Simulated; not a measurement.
InTe:

```
CELL_PARAMETERS angstrom
0.00000 3.08000 3.08000
3.08000 0.00000 3.08000
3.08000 3.08000 0.00000
ATOMIC_POSITIONS crystal
Te 0.50000 0.50000 0.50000
In 0.00000 0.00000 0.00000
```

Base run:

| Item | Value |
| --- | --- |
| Program | unnamed code |
| Functional | PBE |
| Potentials or basis | all-electron LAPW, scalar-relativistic |
| Cutoff | 199 eV (chosen from the basis error) |
| Basis error allowed | 0.001 eV/atom |
| k mesh | 8 × 8 × 8 |
| Occupations | gaussian, width 0.027 eV |
| Spin | no spin polarisation |

Its results: pressure 3.0 GPa.

Q: The run is repeated on the same cell with these changes: functional from PBE to revPBE; occupations from gaussian, width 0.027 eV to fermi-dirac, width 0.05 eV. What comes out?

A: Pressure 4.2 GPa.

Wall-clock times with 2 atoms in the input: PBE single point, 7.3 s; revPBE band structure, 13 s. They ran on one thread of Arm Neoverse V2. This isn't a like-for-like benchmark. The hosts were shared with other jobs. The program was a development build.
